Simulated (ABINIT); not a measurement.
Te2Pd (Merenskyite):

```
Te Pd
1.0
     4.03650    0.00000    0.00000
    -2.01825    3.49571    0.00000
     0.00000    0.00000    5.12620
Te Pd
2 1
Direct
  0.66667 0.33333 0.75000
  0.33333 0.66667 0.25000
  0.00000 0.00000 0.00000
```

Base run:

| Quantity | Value |
| --- | --- |
| Program | ABINIT 10.8.3 (patched build) |
| Functional | PBEsol |
| Potentials or basis | JTH PAW PBE v2.0 |
| Cutoff | 626 eV |
| k mesh | 8 × 8 × 5 |
| Occupations | fermi-dirac, width 0.05 eV |
| Spin | no spin polarisation |

Its results: band gap on the k mesh none (metal or under the smearing width); pressure 3.4 GPa; largest force 0.856 eV/Å.

The run is repeated on the same cell with these changes: functional from PBEsol to PBE. What comes out?

Band gap on the k mesh none (metal or under the smearing width); pressure 7.7 GPa; largest force 1.079 eV/Å.

PBE binds less tightly than PBEsol, so the same cell stands under more pressure.

Caveats: spin-orbit coupling is left out, which moves the levels of the heavy elements; the cell's inner coordinates are idealised or old, which leaves forces on the atoms; the PAW data sets were made with another functional, which shifts forces and pressure a little (some runs).

Wall-clock times with 3 atoms in the input: PBE band structure, 3.6 min; PBEsol band structure, 4.1 min. They ran on one thread of Arm Neoverse V2. Launch command: `abinit run.abi > log 2>&1`. Each time covers all that its run computed. The hosts were shared, so the times are rough.
